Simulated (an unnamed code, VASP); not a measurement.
## Cross-check of TiClO between VASP and the unnamed code

One calculation is typed for both programs; each brings its own data sets. How far apart do they land? The two relaxations start from unlike cells of this crystal (the structure described is the unnamed code's start), so only their ends are compared.

Program: the unnamed code. Level of theory: plane waves, with VASP 6.6.1 beside it; LDA. Results are calculated unless marked as measured.

## Step 1: The starting structure

The structure is orthorhombic, space group Pmmn (No. 59). The conventional cell has a = 3.380 Å, b = 3.790 Å, c = 8.030 Å, α = 90.00°, β = 90.00°, γ = 90.00°. Ti has 4 O at 1.95 to 2.26 Å and 2 Cl at 2.32 Å nearest. Nearest to Cl lie 2 Ti at 2.32 Å. O has 4 Ti at 1.95 to 2.26 Å nearest. Farther neighbours and most contacts between anions are not listed.

Structure file:

```xyz
6
Lattice="3.3800 0.0000 0.0000 0.0000 3.7900 0.0000 0.0000 0.0000 8.0300" Properties=species:S:1:pos:R:3 pbc="T T T"
Ti    0.0000    1.8950    0.9797
Ti    1.6900    0.0000    7.0503
Cl    1.6900    1.8950    2.5696
Cl    0.0000    0.0000    5.4604
O     1.6900    1.8950    7.5080
O     0.0000    0.0000    0.5220
```

## Step 2: VASP: relaxation of cell and atoms, LDA

The relaxed volume is the usual yardstick between codes: in a stiff, nearly cubic crystal its relative difference is about their pressure difference at one cell divided by the bulk modulus.

Lines of VASP's logs that name or quote its potential files are left out.

The input, INCAR:

```
SYSTEM = TiClO
PREC = Accurate
ENCUT = 600
EDIFF = 1E-07
NELM = 120
ISMEAR = 0
SIGMA = 0.1
LREAL = .FALSE.
ALGO = Normal
GGA = CA
NBANDS = 31
LASPH = .TRUE.
LORBIT = 11
LWAVE = .FALSE.
LCHARG = .FALSE.
ISIF = 3
IBRION = 2
NSW = 80
EDIFFG = -0.005
GGA_COMPAT = .FALSE.
NELMIN = 4
KPAR = 2
```

The input, POSCAR:

```
TiClO
1.0
    3.1662723536      0.0000000000      0.0000000000
    0.0000000000      3.9442296144      0.0000000000
    0.0000000000      0.0000000000      7.2698402119
Ti Cl O
2 2 2
Direct
    0.0000000000      0.5000000000      0.0943400984
    0.5000000000      0.0000000000      0.9056599016
    0.5000000000      0.5000000000      0.3372100795
    0.0000000000      0.0000000000      0.6627899205
    0.5000000000      0.5000000000      0.9164634986
    0.0000000000      0.0000000000      0.0835365014
```

The input, KPOINTS:

```
Automatic mesh
0
Gamma
10 8 4
0 0 0
```

The projector-augmented-wave data sets are Ti_sv, Cl and O (LDA family, release 64).

Launch:

```
> mpirun -np 2 vasp_std
```

Numbers of over 12 decimals in the logs are rounded to 6 here.

The log of the run:

```text
[banner, memory and clock lines left out]
running    2 mpi-ranks, on    1 nodes
 distrk:  each k-point on    1 cores,    2 groups
 distr:  one band on    1 cores,    1 groups

 POSCAR found type information on POSCAR TiClO
 POSCAR found :  3 types and       6 ions
 LDA part: xc-table for (Slater(with rela. corr.)+CA(PZ))
 , standard interpolation
 POSCAR, INCAR and KPOINTS ok, starting setup
 FFT: planning ... GRIDC
 FFT: planning ... GRID_SOFT
 FFT: planning ... GRID
 WAVECAR not read
 entering main loop
       N       E                     dE             d eps       ncg     rms          rms(c)
DAV:   1     0.687120222140E+03    0.68712E+03   -0.27228E+04  5580   0.194E+03
DAV:   2     0.536716391413E+02   -0.63345E+03   -0.61139E+03  5859   0.551E+02
DAV:   3    -0.488130852470E+02   -0.10248E+03   -0.10025E+03  8967   0.192E+02
DAV:   4    -0.557668503760E+02   -0.69538E+01   -0.68737E+01  8227   0.477E+01
DAV:   5    -0.561777560860E+02   -0.41091E+00   -0.41078E+00  7898   0.957E+00    0.242E+01
DAV:   6    -0.480130386567E+02    0.81647E+01   -0.53085E+01  7451   0.635E+01    0.949E+00
DAV:   7    -0.477572835163E+02    0.25576E+00   -0.73333E+00  7700   0.206E+01    0.663E+00
DAV:   8    -0.476977478773E+02    0.59536E-01   -0.11840E+00  7272   0.941E+00    0.158E+00
DAV:   9    -0.476651945265E+02    0.32553E-01   -0.20205E-01  7948   0.426E+00    0.838E-01
DAV:  10    -0.476656168929E+02   -0.42237E-03   -0.18921E-02  7665   0.117E+00    0.288E-01
DAV:  11    -0.476657834977E+02   -0.16660E-03   -0.22930E-03  7278   0.371E-01    0.105E-01
DAV:  12    -0.476657392745E+02    0.44223E-04   -0.67557E-04  8264   0.237E-01    0.253E-02
DAV:  13    -0.476657366008E+02    0.26737E-05   -0.10529E-04  8100   0.988E-02    0.249E-02
DAV:  14    -0.476657341762E+02    0.24246E-05   -0.12675E-05  7517   0.272E-02    0.925E-03
DAV:  15    -0.476657338066E+02    0.36953E-06   -0.53293E-06  8306   0.169E-02    0.277E-03
DAV:  16    -0.476657338147E+02   -0.80663E-08   -0.66549E-07  6567   0.649E-03
   1 F= -.47665734E+02 E0= -.47656944E+02  d E =-.476657E+02
[...]
2 F= -.47665743E+02 E0= -.47656969E+02  d E =-.869926E-05
[...]
3 F= -.47665742E+02 E0= -.47656973E+02  d E =-.785346E-05
[...]
4 F= -.47665742E+02 E0= -.47656971E+02  d E =-.857508E-05
[...]
5 F= -.47665743E+02 E0= -.47656970E+02  d E =-.872229E-05
[...]
6 F= -.47665743E+02 E0= -.47656970E+02  d E =-.878292E-05
 curvature:  -0.15 expect dE=-0.209E-05 dE for cont linesearch -0.440E-07
 trial: gam= 0.84464 g(F)=  0.519E-05 g(S)=  0.891E-05 ort =-0.241E-05 (trialstep = 0.819E+00)
 search vector abs. value=  0.240E-04
 bond charge predicted
       N       E                     dE             d eps       ncg     rms          rms(c)
DAV:   1    -0.476657559674E+02   -0.13370E-04   -0.23636E-03  6493   0.561E-01    0.358E-02
DAV:   2    -0.476657563973E+02   -0.42984E-06   -0.27301E-04  6382   0.127E-01    0.191E-02
DAV:   3    -0.476657498545E+02    0.65428E-05   -0.36704E-05  7743   0.422E-02    0.870E-03
DAV:   4    -0.476657494031E+02    0.45138E-06   -0.58521E-06  8119   0.157E-02    0.398E-03
DAV:   5    -0.476657493491E+02    0.53999E-07   -0.82098E-07  6957   0.711E-03
   7 F= -.47665749E+02 E0= -.47656998E+02  d E =-.675148E-05
 trial-energy change:   -0.000007  1 .order   -0.000008   -0.000010   -0.000007
 step:   2.6236(harm=  2.6236)  dis= 0.00090  next Energy=   -47.665758 (dE=-0.158E-04)
 reached required accuracy - stopping structural energy minimisation
```

OUTCAR, selected parts (step 2):

```text
ion  position               nearest neighbor table
   1  0.000  0.500  0.094-   6 1.97   6 1.97   5 2.04   5 2.04   3 2.37   3 2.37   2 2.88   2 2.88
                             2 2.88   2 2.88
   2  0.500  0.000  0.906-   5 1.97   5 1.97   6 2.04   6 2.04   4 2.37   4 2.37   1 2.88   1 2.88
                             1 2.88   1 2.88
   3  0.500  0.500  0.337-   1 2.37   1 2.37
   4  0.000  0.000  0.663-   2 2.37   2 2.37
   5  0.500  0.500  0.916-   2 1.97   2 1.97   1 2.04   1 2.04
   6  0.000  0.000  0.084-   1 1.97   1 1.97   2 2.04   2 2.04

  LATTYP: Found a simple orthorhombic cell.
 ALAT       =     3.1662723536
 B/A-ratio  =     1.2457013086
 C/A-ratio  =     2.2960249151

 Subroutine GETGRP returns: Found  8 space group operations
 (whereof  4 operations were pure point group operations)

The static configuration has the point symmetry C_2v.
 The point group associated with its full space group is D_2h.

 Found     90 irreducible k-points:

   k-points           NKPTS =     90   k-points in BZ     NKDIM =     90   number of bands    NBANDS=     31

   dimension x,y,z NGX =    28 NGY =   32 NGZ =   60
   dimension x,y,z NGXF=    56 NGYF=   64 NGZF=  120

   ENCUT  =  600.0 eV  44.10 Ry    6.64 a.u.   6.32  7.88 14.52*2*pi/ulx,y,z

   NELECT =      50.0000    total number of electrons

 k-points in reciprocal lattice and weights: Automatic mesh
   0.00000000  0.00000000  0.00000000       0.003
   0.10000000  0.00000000  0.00000000       0.006
   0.20000000  0.00000000  0.00000000       0.006
   0.30000000  0.00000000  0.00000000       0.006
   0.40000000  0.00000000  0.00000000       0.006
   0.50000000  0.00000000  0.00000000       0.003
   0.00000000  0.12500000  0.00000000       0.006
   0.10000000  0.12500000  0.00000000       0.013
   0.20000000  0.12500000  0.00000000       0.013
[...]
0.40000000  0.50000000  0.50000000       0.006
   0.50000000  0.50000000  0.50000000       0.003

 average (electrostatic) potential at core
       1 -76.3053       2 -76.3053       3 -94.4558       4 -94.4558       5 -72.3902
       6 -72.3902

 E-fermi :   5.6979

 k-point     1 :       0.0000    0.0000    0.0000
  band No.  band energies     occupation
    ...
     22       2.5464      2.00000
     23       2.5772      2.00000
     24       3.0677      2.00000
     25       5.0723      2.00000
     26       5.1970      2.00000
     27       6.2595      0.00000
     28       6.3979      0.00000
     29       6.9253      0.00000
     30       7.2781      0.00000
     31       7.7474      0.00000

 k-point     2 :       0.1000    0.0000    0.0000
  band No.  band energies     occupation
    ...
     22       2.4303      2.00000
     23       2.5344      2.00000
     24       2.6070      2.00000
     25       5.0926      2.00000
     26       5.4757      1.99832
     27       6.1214      0.00000
     28       6.5588      0.00000
     29       6.9543      0.00000
     30       7.3012      0.00000
     31       7.8120      0.00000

 k-point     3 :       0.2000    0.0000    0.0000
  band No.  band energies     occupation
    ...
     21       1.6952      2.00000
     22       1.9753      2.00000
     23       2.2094      2.00000
     24       2.2935      2.00000
     25       5.1219      2.00000
     26       5.7681      0.32068
     27       5.9375      0.00070
     28       6.8053      0.00000
     29       7.0137      0.00000
     30       7.3503      0.00000
    ...

  Total        0.0000941     -0.0224607     -0.0207422      0.0000000      0.0000000      0.0000000
  in kB        0.0016603     -0.3963141     -0.3659907      0.0000000      0.0000000      0.0000000
  external PRESSURE =      -0.2535482 kB  Pullay stress =       0.0000000 kB

  energy-cutoff  :      600.00
  volume of cell :       90.80
      direct lattice vectors                 reciprocal lattice vectors
     3.166659197  0.000000000  0.000000000     0.315790219  0.000000000  0.000000000
     0.000000000  3.945942898  0.000000000     0.000000000  0.253424853  0.000000000
     0.000000000  0.000000000  7.266790753     0.000000000  0.000000000  0.137612329

 POSITION                                       TOTAL-FORCE (eV/Angst)
 -----------------------------------------------------------------------------------
      0.00000      1.97297      0.68520         0.000000      0.000000     -0.003843
      1.58333      0.00000      6.58159         0.000000      0.000000      0.003843
      1.58333      1.97297      2.45072         0.000000      0.000000      0.004203
      0.00000      0.00000      4.81607         0.000000      0.000000     -0.004203
      1.58333      1.97297      6.66008         0.000000      0.000000     -0.001048
      0.00000      0.00000      0.60671         0.000000      0.000000      0.001048
 -----------------------------------------------------------------------------------
    total drift:                                0.000000     -0.000000     -0.000000

  FREE ENERGIE OF THE ION-ELECTRON SYSTEM (eV)
  ---------------------------------------------------
  free  energy   TOTEN  =       -47.6657493491 eV

  energy  without entropy=      -47.6482465699  energy(sigma->0) =      -47.65699796

 reached required accuracy - stopping structural energy minimisation

 total charge
# of ion       s       p       d       tot
------------------------------------------
    1        2.189   6.226   1.957  10.372
    2        2.189   6.226   1.957  10.372
    3        1.602   3.518   0.000   5.120
    4        1.602   3.518   0.000   5.120
    5        1.554   3.486   0.000   5.040
    6        1.554   3.486   0.000   5.040
--------------------------------------------------
tot         10.689  26.461   3.914  41.064

[... 3 further parts left out ...]
```

CONTCAR:

```
TiClO
   1.00000000000000
     3.1666591973972058    0.0000000000000000    0.0000000000000000
     0.0000000000000000    3.9459428984565190    0.0000000000000000
     0.0000000000000000    0.0000000000000000    7.2667907532525104
  Ti              Cl              O
     2     2     2
Direct
     0.0000000000000000    0.5000000000000000    0.0942919146796108
     0.5000000000000000    0.0000000000000000    0.9057080853203894
     0.5000000000000000    0.5000000000000000    0.3372493715564263
     0.0000000000000000    0.0000000000000000    0.6627506284435737
     0.5000000000000000    0.5000000000000000    0.9165093083724666
     0.0000000000000000    0.0000000000000000    0.0834906916275333
```

This run has no spin polarisation, so a moment on Ti, if there is one, isn't seen. The run keeps the 8 symmetry operations of its start, so it cannot find a distortion of lower symmetry.

(Part 1 of 2 ends here.)

[Lines on the potential files, build, host, timing and source positions are cut from VASP's logs without a mark.]

[Logs are printed without paths, hosts, clocks, repeated set-up lines and the standing remarks that a program may print on its own settings, such as how far it seeks lower states.]

[Hosts, paths, dates, database ids (printed as entryN), source tags and the programs' standing remarks are cut or masked in the printed files.]

[VASP runs that did not converge can be left out without a line of their own.]
